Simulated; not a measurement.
# BaGaSnH (P3m1): equation of state with a fit, by script

The task is an equation of state with a fit, for BaGaSnH (P3m1).

Program: the Python package of the program. Level of theory: DFT PBEsol, plane waves, PAW. These are calculated values, not measurements.

### 1 The structure

The structure is trigonal, space group P3m1 (No. 156). The conventional cell has a = 4.591 Å, b = 4.591 Å, c = 5.426 Å, α = 90.00°, β = 90.00°, γ = 120.00°. Ba (site symmetry 3m) has 3 H at 2.70 Å in its first shell of neighbours. Around Ga (site symmetry 3m) lie 1 H at 1.74 Å. Sn (site symmetry 3m) is surrounded by 3 Ga at 2.74 Å. H (site symmetry 3m) has 1 Ga at 1.74 Å in its first shell of neighbours.

The script holds or builds the structure itself.

### 2 Script

File run_eos.py:

```python
# -*- coding: utf-8 -*-
import warnings

import dft as az
import numpy as np
from pymatgen.analysis.eos import EOS

vectors0 = np.array([
    [4.5914, 0.0, 0.0],
    [-2.2957, 3.976269, 0.0],
    [0.0, 0.0, 5.4257],
])
sites = [
    ("Ba", (1 / 3, 2 / 3, 0.0)),
    ("Ga", (0.0, 0.0, 0.5877)),
    ("Sn", (2 / 3, 1 / 3, 0.4594)),
    ("H", (0.0, 0.0, 0.9092)),
]


def build(cell):
    crystal = az.Crystal(lattice=az.Lattice.of(cell))
    for symbol, position in sites:
        crystal = crystal.atom(symbol, position)
    return crystal


def main():
    warnings.simplefilter("ignore", az.DeckWarning)

    volumes, energies, pressures = [], [], []
    for scale in np.linspace(0.92, 1.08, 7):
        cell = vectors0 * scale ** (1 / 3)
        setup = (
            build(cell).calculation()
            .occupations("fermi_dirac", width=100 * az.meV)
            .functional("pbesol")
            .pseudopotentials("paw")
            .basis(500)
            .kpoints(6, 6, 4)
            .stress()
        )
        r = setup.run(threads=1, backend="cpu").report
        volumes.append(abs(np.linalg.det(cell)) / len(sites))
        energies.append(r["free_energy_ev"] / len(sites))
        pressures.append(np.trace(r["stress_gpa"]) / 3)
        print(f"V = {volumes[-1]:8.4f} A^3/atom  F = {energies[-1]:.5f} eV/atom  P = {pressures[-1]:8.3f} GPa")

    for form in ["vinet", "pourier_tarantola"]:
        fit = EOS(eos_name=form).fit(volumes, energies)
        print(f"{form:18s} V0 {fit.v0:8.4f} A^3/atom  B0 {fit.b0_GPa:7.1f} GPa  B1 {fit.b1:5.2f}")


if __name__ == "__main__":
    main()
```

### 3 The calls as engine input

The engine receives this input (first run):

```yaml
crystal:
  lattice:
    - [4.465544336701256, 0.0, 0.0]
    - [-2.232772168350628, 3.867274799440424, 0.0]
    - [0.0, 0.0, 5.276975194415647]
  atoms:
    - { symbol: Ba, position: [0.3333333333333333, 0.6666666666666666, 0.0] }
    - { symbol: Ga, position: [0.0, 0.0, 0.5877] }
    - { symbol: Sn, position: [0.6666666666666666, 0.3333333333333333, 0.4594] }
    - { symbol: H, position: [0.0, 0.0, 0.9092] }
basis:
  ecutwfc: 500.0
kpoints:
  mp_grid:
    grid: [6, 6, 4]
hamiltonian:
  xc: pbesol
  pseudopotentials:
    kind: paw
scf:
  occupations:
    method: fermi_dirac
    width: 0.1
output:
  stress: true
```

### 4 Running it

Run with:

```console
$ python run_eos.py
```

The log of the run:

```text
V =  22.7827 A^3/atom  F = -3893.35829 eV/atom  P =    1.311 GPa
V =  23.4430 A^3/atom  F = -3893.36074 eV/atom  P =   -0.080 GPa
V =  24.1034 A^3/atom  F = -3893.35792 eV/atom  P =   -1.259 GPa
V =  24.7638 A^3/atom  F = -3893.35061 eV/atom  P =   -2.258 GPa
V =  25.4241 A^3/atom  F = -3893.33950 eV/atom  P =   -3.111 GPa
V =  26.0845 A^3/atom  F = -3893.32513 eV/atom  P =   -3.845 GPa
V =  26.7449 A^3/atom  F = -3893.30795 eV/atom  P =   -4.474 GPa
vinet              V0  23.4027 A^3/atom  B0    45.5 GPa  B1  4.53
pourier_tarantola  V0  23.4030 A^3/atom  B0    45.3 GPa  B1  4.37
```

Wall time 52 s (1 thread of Arm Neoverse V2, shared host); peak memory 0.55 GiB.

### 5 What changed from run to run

The engine's inputs for some of the other runs:

Run 2, against run 1:

```diff
@@ -3,3 +3,3 @@
-    - [4.465544336701256, 0.0, 0.0]
-    - [-2.232772168350628, 3.867274799440424, 0.0]
-    - [0.0, 0.0, 5.276975194415647]
+    - [4.508279415025559, 0.0, 0.0]
+    - [-2.2541397075127794, 3.9042844625395876, 0.0]
+    - [0.0, 0.0, 5.327475633162908]
```

Run 4, against run 1:

```diff
@@ -3,3 +3,3 @@
-    - [4.465544336701256, 0.0, 0.0]
-    - [-2.232772168350628, 3.867274799440424, 0.0]
-    - [0.0, 0.0, 5.276975194415647]
+    - [4.5914, 0.0, 0.0]
+    - [-2.2957, 3.976269, 0.0]
+    - [0.0, 0.0, 5.4257]
```

Run 7, against run 1:

```diff
@@ -3,3 +3,3 @@
-    - [4.465544336701256, 0.0, 0.0]
-    - [-2.232772168350628, 3.867274799440424, 0.0]
-    - [0.0, 0.0, 5.276975194415647]
+    - [4.710710136942832, 0.0, 0.0]
+    - [-2.355355068471416, 4.079594608509722, 0.0]
+    - [0.0, 0.0, 5.566689896330253]
```

### 6 Run by run

One row for each of the 7 runs:

```csv
run,volume (Å³/atom),energy from run 2 (meV/atom),pressure (GPa),SCF cycles,CPU time (s)
1,22.783,2.46,1.31,7,6.7
2,23.443,0.00,-0.08,7,6.5
3,24.103,2.83,-1.26,9,7.4
4,24.764,10.13,-2.26,7,6.7
5,25.424,21.24,-3.11,7,6.6
6,26.084,35.61,-3.84,7,7.4
7,26.745,52.79,-4.47,7,7.5
```

Energies are free energies F = E - TS of the smeared occupations. 

### 7 What came out

| quantity | value |
| --- | --- |
| runs compared | 7 |
| range of energy | 52.79 meV/atom |
| lowest point, volume (Å³/atom) | 23.443 |
| equilibrium volume (fit) | 23.40 Å³/atom |
| bulk modulus (fit) | 46 GPa |

A third-order Birch-Murnaghan fit through the 7 points has its minimum at 23.40 Å³ an atom, 5.5 % below the typed cell, with a bulk modulus of 46 GPa and dB/dP = 4.6. From that minimum the energy rises by 2.5 meV an atom on the compressed side and 52.8 meV on the expanded side. The window is off centre, so dB/dP is rough. Notes:
- Shape and fractional positions are held along the curve, so the bulk modulus is an upper value where they are free to relax, by a factor of two or more in layered or hydrogen-bonded cells.
- Pressure is positive in compression.
